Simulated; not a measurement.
Write a Python script for the DFT code, driven from Python that makes an equation of state with a fit of NbAgO3, space group Pm-3m. Level of theory (first run): PBEsol, PAW, cutoff 571 eV, 4×4×4 k-points, fixed occupations.

```yaml
crystal:
  lattice:
    - [4.02399, 0.00000, 0.00000]
    - [0.00000, 4.02399, 0.00000]
    - [0.00000, 0.00000, 4.02399]
  atoms:
    - { symbol: Nb, position: [0.00000, 0.00000, 0.00000] }
    - { symbol: Ag, position: [0.50000, 0.50000, 0.50000] }
    - { symbol: O, position: [0.50000, 0.00000, 0.00000] }
    - { symbol: O, position: [0.00000, 0.50000, 0.00000] }
    - { symbol: O, position: [0.00000, 0.00000, 0.50000] }
```

Script `eos_nbago3.py`:
```python
"""Energy against volume for NbAgO3, with a fit."""

import warnings

import dft as az
from ase.eos import EquationOfState
from ase.units import GPa
import numpy as np

VECTORS = np.array([
    [4.023986, 0.0, 0.0],
    [0.0, 4.023986, 0.0],
    [0.0, 0.0, 4.023986],
])
SITES = [
    ("Nb", [0.0, 0.0, 0.0]),
    ("Ag", [0.5, 0.5, 0.5]),
    ("O", [0.5, 0.0, 0.0]),
    ("O", [0.0, 0.5, 0.0]),
    ("O", [0.0, 0.0, 0.5]),
]


def make_crystal(cell):
    crystal = az.Crystal(lattice=az.Lattice.of(cell))
    for symbol, position in SITES:
        crystal = crystal.atom(symbol, position)
    return crystal


def main() -> None:
    warnings.simplefilter("ignore", az.DeckWarning)

    # scale the volume, keep shape and fractions
    volumes, energies, pressures = [], [], []
    for scale in np.linspace(0.88, 1.12, 7):
        cell = VECTORS * scale ** (1 / 3)
        model = (
            make_crystal(cell).calculation()
            .functional(az.Functional.PBESOL)
            .pseudopotentials("paw")
            .basis(21 * az.Ha)
            .occupations(az.OccupationsMethod.FIXED)
            .scf(tolerance=1e-07)
            .kpoints(4, 4, 4)
            .stress()
        )
        rep = model.run(threads=1, pin="off").report
        volumes.append(abs(np.linalg.det(cell)) / len(SITES))
        energies.append(rep["free_energy_ev"] / len(SITES))
        pressures.append(np.trace(rep["stress_gpa"]) / 3)
        print(f"V = {volumes[-1]:8.4f} A^3/atom  F = {energies[-1]:.5f} eV/atom  P = {pressures[-1]:8.3f} GPa")

    eos = EquationOfState(volumes, energies, eos="sj")
    v0, e0, bulk = eos.fit()
    print(f"V0 = {v0:.4f} A^3/atom, E0 = {e0:.5f} eV/atom, B = {bulk / GPa:.1f} GPa")


if __name__ == "__main__":
    main()
```

```console
$ python eos_nbago3.py
V =  11.4679 A^3/atom  F = -2740.30372 eV/atom  P =   17.724 GPa
V =  11.9891 A^3/atom  F = -2740.34185 eV/atom  P =    6.156 GPa
V =  12.5104 A^3/atom  F = -2740.34638 eV/atom  P =   -3.008 GPa
V =  13.0316 A^3/atom  F = -2740.32434 eV/atom  P =  -10.261 GPa
V =  13.5529 A^3/atom  F = -2740.28127 eV/atom  P =  -15.989 GPa
V =  14.0742 A^3/atom  F = -2740.22163 eV/atom  P =  -20.492 GPa
V =  14.5954 A^3/atom  F = -2740.14900 eV/atom  P =  -24.007 GPa
V0 = 12.3256 A^3/atom, E0 = -2740.34814 eV/atom, B = 209.0 GPa
```

A third-order Birch-Murnaghan fit through the 7 points (the script's own form differs a little) has its minimum at 12.32 Å³ an atom, 5.4 % below the typed cell, with a bulk modulus of 209 GPa and dB/dP = 4.6. From that minimum the energy rises by 44.4 meV an atom on the compressed side and 199.2 meV on the expanded side.

Caveats:
- Absolute energies stand on the zero of these potentials, so only differences at equal settings mean something.
- Spin is left out of this run.
- The program warned that this SCF threshold is loose for forces or stresses.
- Pressure is positive in compression.
- At these settings the cell as given stands under about -10 GPa, so it isn't at this functional's equilibrium volume.
- The structure comes from a database of computed cells and needn't be a stable or known phase.
- The script silences the warnings on its input, which a real study should read.
- Run time: 15 s on 1 thread of Intel(R) Xeon(R) Platinum 8375C CPU @ 2.90GHz (Ice Lake) (shared host), peak memory 0.46 GiB.

(Lines on the test bed's own set-up are left out of the output.)
